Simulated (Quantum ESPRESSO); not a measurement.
# TaS2 (P-3m1) in Quantum ESPRESSO: settings compared

One crystal, TaS2, is run at these levels: PBE+D3(BJ), WC+U, PBEsol, WC; tasks: phonons, Hubbard U by linear response, energy-loss spectrum.

Everything below comes from runs of Quantum ESPRESSO 7.5. Logs are shortened: lines on timing, memory, paths and dates and some standing lists are left out, and cuts for length are marked.

## Step 1: The structure

The structure is trigonal, space group P-3m1 (No. 164). Conventional cell: a = 3.350 Å, b = 3.350 Å, c = 5.860 Å, α = 90.00°, β = 90.00°, γ = 120.00°. Ta (site symmetry -3m) is surrounded by 6 S at 2.43 Å. S (site symmetry 3m) is surrounded by 3 Ta at 2.43 Å.

## Step 2: Phonons, PBE+D3(BJ)

pw.in reads:

```
&CONTROL
  calculation = 'scf'
  prefix = 'pwscf'
  outdir = './tmp'
  pseudo_dir = './pseudo'
  tprnfor = .true.
  tstress = .true.
  disk_io = 'low'
/
&SYSTEM
  ibrav = 0
  nat = 3
  ntyp = 2
  ecutwfc = 58
  nbnd = 19
  occupations = 'smearing'
  smearing = 'gaussian'
  degauss = 0.00999582
  vdw_corr = 'grimme-d3'
  dftd3_version = 4
  dftd3_threebody = .false.
/
&ELECTRONS
  conv_thr = 6d-10
  electron_maxstep = 120
  mixing_beta = 0.5
/
ATOMIC_SPECIES
Ta   180.9479 Ta.upf
S     32.0600 S.upf
CELL_PARAMETERS angstrom
   3.3500000000    0.0000000000    0.0000000000
  -1.6750000000    2.9011851027    0.0000000000
   0.0000000000    0.0000000000    5.8600000000
ATOMIC_POSITIONS crystal
Ta     0.0000000000    0.0000000000    0.0000000000
S      0.6666666667    0.3333333333    0.7500000000
S      0.3333333333    0.6666666667    0.2500000000
K_POINTS automatic
9 9 5 0 0 0
```

relax.in reads:

```
&CONTROL
  calculation = 'vc-relax'
  prefix = 'pwscf'
  outdir = './tmp'
  pseudo_dir = './pseudo'
  tprnfor = .true.
  tstress = .true.
  disk_io = 'low'
  nstep = 40
  forc_conv_thr = 0.0001
  etot_conv_thr = 1d-06
/
&SYSTEM
  ibrav = 0
  nat = 3
  ntyp = 2
  ecutwfc = 58
  nbnd = 19
  occupations = 'smearing'
  smearing = 'gaussian'
  degauss = 0.00999582
  vdw_corr = 'grimme-d3'
  dftd3_version = 4
  dftd3_threebody = .false.
/
&ELECTRONS
  conv_thr = 6d-10
  electron_maxstep = 120
  mixing_beta = 0.5
/
&IONS
  ion_dynamics = 'bfgs'
/
&CELL
  cell_dynamics = 'bfgs'
  press = 0
  press_conv_thr = 0.2
/
ATOMIC_SPECIES
Ta   180.9479 Ta.upf
S     32.0600 S.upf
CELL_PARAMETERS angstrom
   3.3500000000    0.0000000000    0.0000000000
  -1.6750000000    2.9011851027    0.0000000000
   0.0000000000    0.0000000000    5.8600000000
ATOMIC_POSITIONS crystal
Ta     0.0000000000    0.0000000000    0.0000000000
S      0.6666666667    0.3333333333    0.7500000000
S      0.3333333333    0.6666666667    0.2500000000
K_POINTS automatic
9 9 5 0 0 0
```

scf2.in reads:

```
&CONTROL
  calculation = 'scf'
  prefix = 'pwscf'
  outdir = './tmp'
  pseudo_dir = './pseudo'
  tprnfor = .true.
  tstress = .true.
  disk_io = 'low'
/
&SYSTEM
  ibrav = 0
  nat = 3
  ntyp = 2
  ecutwfc = 58
  nbnd = 19
  occupations = 'smearing'
  smearing = 'gaussian'
  degauss = 0.00999582
  vdw_corr = 'grimme-d3'
  dftd3_version = 4
  dftd3_threebody = .false.
/
&ELECTRONS
  conv_thr = 1d-13
  electron_maxstep = 120
  mixing_beta = 0.5
  startingpot = 'file'
  startingwfc = 'file'
/
ATOMIC_SPECIES
Ta   180.9479 Ta.upf
S     32.0600 S.upf
CELL_PARAMETERS angstrom
   3.3291311985    0.0000000000    0.0000000000
  -1.6645655992    2.8831121904    0.0000000000
   0.0000000000    0.0000000000    5.7921947123
ATOMIC_POSITIONS crystal
Ta     0.0000000000    0.0000000000    0.0000000000
S      0.6666666667    0.3333333333    0.7334342408
S      0.3333333333    0.6666666667    0.2665657592
K_POINTS automatic
9 9 5 0 0 0
```

d3hess.in reads:

```
&INPUT
  prefix = 'pwscf'
  outdir = './tmp'
  step = 0.001
/
```

ph.in reads:

```
phonons of TaS2
&INPUTPH
  prefix = 'pwscf'
  outdir = './tmp'
  tr2_ph = 1d-16
  fildyn = 'dyn'
  niter_ph = 60
  alpha_mix(1) = 0.4
/
0.0000000000 0.0000000000 0.0000000000
```

dynmat.in reads:

```
&INPUT
  fildyn = 'dyn'
  asr = 'crystal'
  filout = 'dynmat.disp'
  fileig = 'dynmat.eig'
/
```

Potentials or basis: PseudoDojo 0.4.1 SR PBE standard.

The run is started by

```bash
OMP_NUM_THREADS=1 pw.x -in pw.in > pw.out
OMP_NUM_THREADS=1 pw.x -in relax.in > relax.out
OMP_NUM_THREADS=1 pw.x -in scf2.in > scf2.out
OMP_NUM_THREADS=1 d3hess.x -in d3hess.in > d3hess.out
OMP_NUM_THREADS=1 ph.x -in ph.in > ph.out
OMP_NUM_THREADS=1 dynmat.x -in dynmat.in > dynmat.out
```

pw.out:

```text
This program is part of the open-source Quantum ESPRESSO suite
     for quantum simulation of materials; please cite
[... 9 lines left out ...]
     --------------------
     sticks:   dense  smooth     PW     G-vecs:    dense   smooth      PW
     Sum         649     649    199                22937    22937    3755

     Using Slab Decomposition

     bravais-lattice index     =            0
     lattice parameter (alat)  =       6.3306  a.u.
     unit-cell volume          =     384.3390 (a.u.)^3
     number of atoms/cell      =            3
     number of atomic types    =            2
     number of electrons       =        25.00
     number of Kohn-Sham states=           19
     kinetic-energy cutoff     =      58.0000  Ry
     charge density cutoff     =     232.0000  Ry
     scf convergence threshold =      6.0E-10
     mixing beta               =       0.5000
     number of iterations used =            8  plain     mixing
     Exchange-correlation= PBE
                           (   1   4   3   4   0   0   0)

     celldm(1)=   6.330583  celldm(2)=   0.000000  celldm(3)=   0.000000
     celldm(4)=   0.000000  celldm(5)=   0.000000  celldm(6)=   0.000000

     crystal axes: (cart. coord. in units of alat)
               a(1) = (   1.000000   0.000000   0.000000 )
               a(2) = (  -0.500000   0.866025   0.000000 )
               a(3) = (   0.000000   0.000000   1.749254 )

     reciprocal axes: (cart. coord. in units 2 pi/alat)
               b(1) = (  1.000000  0.577350 -0.000000 )
               b(2) = (  0.000000  1.154701  0.000000 )
               b(3) = (  0.000000 -0.000000  0.571672 )

     PseudoPot. # 1 for Ta read from file:
     Ta.upf
     Pseudo is Norm-conserving + core correction, Zval = 13.0
     Generated using ONCVPSP code by D. R. Hamann
     Using radial grid of 1450 points,  8 beta functions with:
                l(1) =   0
                l(2) =   0
                l(3) =   1
                l(4) =   1
                l(5) =   2
                l(6) =   2
                l(7) =   3
                l(8) =   3

     PseudoPot. # 2 for S  read from file:
     S.upf
     Pseudo is Norm-conserving + core correction, Zval =  6.0
     Generated using ONCVPSP code by D. R. Hamann
     Using radial grid of 1146 points,  6 beta functions with:
                l(1) =   0
                l(2) =   0
                l(3) =   1
                l(4) =   1
                l(5) =   2
                l(6) =   2

     atomic species   valence    mass     pseudopotential
     Ta               13.00   180.94790     Ta( 1.00)
     S                 6.00    32.06000     S ( 1.00)

     12 Sym. Ops., with inversion, found

   Cartesian axes

     site n.     atom                  positions (alat units)
         1        Ta     tau(   1) = (   0.0000000   0.0000000   0.0000000  )
         2        S      tau(   2) = (   0.5000000   0.2886751   1.3119403  )
         3        S      tau(   3) = (  -0.0000000   0.5773503   0.4373134  )

     --------------------------------------------
     DFT-D3 Dispersion Correction (no 3-body):
     --------------------------------------------
       Reference C6 values for interpolation:

         atom   Coordination number   C6
         S          0.000           268.01
         S          0.995           261.99
         S          1.990           251.62
         Ta         0.000          2327.65
         Ta         1.946          1319.50
         Ta         2.899           917.54

       Values used:

         atom   Coordination number  R0_AB[au]  C6      C8
         Ta        10.109            3.872    917.54 163439.10
         S          3.502            3.128    251.62  12327.25
         S          3.502            3.128    251.62  12327.25

         Molecular C6 ( Ry / a.u.^6 ) =      3830.07

     number of k points=    50  Gaussian smearing, width (Ry)=  0.0100
                       cart. coord. in units 2pi/alat
        k(    1) = (   0.0000000   0.0000000   0.0000000), wk =   0.0049383
        k(    2) = (   0.0000000   0.0000000   0.1143345), wk =   0.0098765
        k(    3) = (   0.0000000   0.0000000   0.2286689), wk =   0.0098765
        k(    4) = (   0.0000000   0.1283001   0.0000000), wk =   0.0296296
        k(    5) = (   0.0000000   0.1283001   0.1143345), wk =   0.0296296
        k(    6) = (   0.0000000   0.1283001   0.2286689), wk =   0.0296296
[... 42 lines left out ...]
        k(   49) = (  -0.2222222   0.5132002  -0.1143345), wk =   0.0592593
        k(   50) = (  -0.2222222   0.5132002  -0.2286689), wk =   0.0592593

     Dense  grid:    22937 G-vectors     FFT dimensions: (  32,  32,  54)

     Initial potential from superposition of free atoms

     starting charge      24.9990, renormalised to      25.0000
     Starting wfcs are   18 randomized atomic wfcs +    1 random wfcs

     Self-consistent Calculation

     iteration #  1     ecut=    58.00 Ry     beta= 0.50
     Davidson diagonalization with overlap
     ethr =  1.00E-02,  avg # of iterations =  5.0

     Threshold (ethr) on eigenvalues was too large:
     Diagonalizing with lowered threshold

     Davidson diagonalization with overlap
     ethr =  5.00E-04,  avg # of iterations =  2.1

     total energy              =    -174.63450593 Ry
     estimated scf accuracy    <       0.13254222 Ry

     iteration #  2     ecut=    58.00 Ry     beta= 0.50
     Davidson diagonalization with overlap
     ethr =  5.30E-04,  avg # of iterations =  2.0
[... 50 lines left out ...]
     total energy              =    -174.66471508 Ry
     estimated scf accuracy    <          1.7E-09 Ry

     iteration # 10     ecut=    58.00 Ry     beta= 0.50
     Davidson diagonalization with overlap
     ethr =  7.00E-12,  avg # of iterations =  2.0

     End of self-consistent calculation

          k = 0.0000 0.0000 0.0000 (  2901 PWs)   bands (ev):

   -58.1305 -24.6064 -24.5706 -24.5706  -4.5103  -2.4310   3.6666   6.3812
     6.3812   9.2952   9.8385   9.8385  10.6882  10.6882  10.9404  14.7383
    14.7383  15.8245  16.2155

          k = 0.0000 0.0000 0.1143 (  2889 PWs)   bands (ev):

   -58.1305 -24.6064 -24.5706 -24.5706  -4.4324  -2.5918   4.0078   6.3909
     6.3909   8.4708   9.7902   9.7902  10.6783  10.6783  11.4318  14.8761
    14.8761  15.8329  16.7283
[... 283 lines left out ...]
          k =-0.2222 0.5132-0.2287 (  2869 PWs)   bands (ev):

   -58.1164 -24.8257 -24.7134 -24.5424  -2.5717  -2.2420   4.3769   5.1478
     6.1076   6.5909   7.0099   7.6176  11.1596  12.1661  13.1469  14.6658
    16.6003  17.1296  18.0077

     the Fermi energy is    10.6548 ev

!    total energy              =    -174.66471508 Ry
     estimated scf accuracy    <          2.2E-11 Ry
     smearing contrib. (-TS)   =      -0.00123031 Ry
     internal energy E=F+TS    =    -174.66348477 Ry

     The total energy is F=E-TS. E is the sum of the following terms:
     one-electron contribution =     -61.82747119 Ry
     hartree contribution      =      40.39582168 Ry
     xc contribution           =     -42.43627386 Ry
     ewald contribution        =    -110.70438622 Ry
     DFT-D3 Dispersion         =      -0.09117518 Ry

     convergence has been achieved in  10 iterations

     Forces acting on atoms (cartesian axes, Ry/au):

     atom    1 type  1   force =     0.00000000   -0.00000000    0.00000000
     atom    2 type  2   force =     0.00000000    0.00000000   -0.04788307
     atom    3 type  2   force =     0.00000000    0.00000000    0.04788307

     Total force =     0.067717     Total SCF correction =     0.000008

     Computing stress (Cartesian axis) and pressure

          total   stress  (Ry/bohr**3)                   (kbar)     P=       53.59
   0.00026082   0.00000000   0.00000000           38.37        0.00        0.00
   0.00000000   0.00026082   0.00000000            0.00       38.37        0.00
   0.00000000   0.00000000   0.00057133            0.00        0.00       84.04

=------------------------------------------------------------------------------=
   JOB DONE.
=------------------------------------------------------------------------------=
```

Run time: 23 min. Hardware: 1 thread of Arm Neoverse V1, shared host; peak memory 0.11 GiB.

Results:

* Free energy: -2376.5270 eV
* Relaxed volume: 18.53 Å³/atom
* Relaxed cell: a = 3.329 Å, b = 3.329 Å, c = 5.792 Å, α = 90.00°, β = 90.00°, γ = 120.00°
* Space group after relaxing (to 0.05 Å): P-3m1 (No. 164)
* Pressure after relaxing: 0.0 GPa
* Band gap on the k mesh: none (metal or under the smearing width)
* Highest phonon frequency at Γ: 376 cm⁻¹

Step by step:
```
step  energy change (eV)  largest force (eV/Å)  pressure (GPa)  volume (Å³)
   1              0.0000                1.2311            5.36        56.95
   2             -0.0668                0.2974           -0.76        58.52
   3             -0.0740                0.1663           -1.14        58.36
   4             -0.0803                0.0869           -1.00        57.93
   5             -0.0847                0.0306           -0.35        57.12
   6             -0.0855                0.0436           -0.14        56.92
   7             -0.0864                0.0523           -0.01        56.76
   8             -0.0877                0.0580            0.11        56.57
   9             -0.0893                0.0591            0.21        56.30
  10             -0.0912                0.0517            0.29        55.93
  11             -0.0924                0.0247            0.28        55.44
  12             -0.0925                0.0150            0.16        55.53
  13             -0.0925                0.0004            0.00        55.59
  14             -0.0925                0.0001            0.00        55.59
```

Final structure:
```
CELL_PARAMETERS angstrom
3.32913 0.00000 0.00000
-1.66457 2.88311 0.00000
0.00000 0.00000 5.79219
ATOMIC_POSITIONS crystal
Ta 0.00000 0.00000 0.00000
S 0.66667 0.33333 0.73343
S 0.33333 0.66667 0.26657
```

Phonon frequencies in cm⁻¹ (negative: imaginary):
```
              q point                      frequencies
(0.000, 0.000, 0.000)  -1 -1 1 222 222 266 266 373 376
```

Optical modes at Γ, degenerate ones joined:
| cm⁻¹ | components | symmetry | active in |
| --- | --- | --- | --- |
| 222 | 2 | Eu | IR |
| 266 | 2 | Eg | Raman |
| 373 | 1 | A2u | IR |
| 376 | 1 | A1g | Raman |

Caveat: the mesh is thin for the phonons of a metal.

(Continued in part 2 of 3.)
